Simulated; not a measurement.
# CdSe (Cadmoselite): a relaxation

The task is a relaxation on CdSe (Cadmoselite).

The COD entry's cell or inner coordinates are ideal or old and differ from later refinements, so a difference from it is no clean test against experiment.

Computed with an electronic-structure code (DFT, PBEsol, PAW with the program's default frozen-core files, scalar-relativistic; relaxation of cell and atoms, unless a step's input says otherwise).

## 1. Starting point

The structure is hexagonal, space group P6_3mc (No. 186). Conventional cell: a = 4.300 Å, b = 4.300 Å, c = 7.020 Å, α = 90.00°, β = 90.00°, γ = 120.00°. Cd (site symmetry 3m) has 4 Se at 2.61 to 2.70 Å in its first shell of neighbours. Se (site symmetry 3m) has 4 Cd at 2.61 to 2.70 Å in its first shell of neighbours.

As a file:

```
CELL_PARAMETERS angstrom
4.30000 0.00000 0.00000
-2.15000 3.72391 0.00000
0.00000 0.00000 7.02000
ATOMIC_POSITIONS crystal
Cd 0.33333 0.66667 0.00000
Cd 0.66667 0.33333 0.50000
Se 0.33333 0.66667 0.38500
Se 0.66667 0.33333 0.88500
```

## 2. Running it

Input file input.yaml:

```yaml
crystal:
  lattice:
    - [4.30000000001, 0.0, 0.0]
    - [-2.15000000001, 3.72390923628, 0.0]
    - [0.0, 0.0, 7.02]
  atoms:
    - { symbol: CDx, position: [0.333333333333, 0.666666666667, 0.0] }
    - { symbol: Cd, position: [0.666666666667, 0.333333333333, 0.5] }
    - { symbol: Se, position: [0.333333333333, 0.666666666667, 0.385] }
    - { symbol: Se, position: [0.666666666667, 0.333333333333, 0.885] }
kpoints:
  mp_grid: { grid: [6, 6, 4] }
scf:
  occupations: { method: fixed }
  max_iter: 80
hamiltonian:
  xc: pbesol
  pseudopotentials: { kind: paw }
relax:
  f_tol: 0.002
  max_steps: 80
  cell: {}
output:
  forces: true
  stress: true
```

Command:

```sh
$ dft run input.yaml --threads 1 --pin off --max-ram 3072MiB --backend cpu --events-out ev --progress --plain --runs-dir out
```

What happens when this is run?

The program refused the input before any cycle. The line that matters: «line 7 column 17: `CDx` is not an element symbol (H … Og, case-exact)»

One of the atoms is labelled with something that isn't a chemical symbol in the accepted spelling.

The cure: mend the symbol.
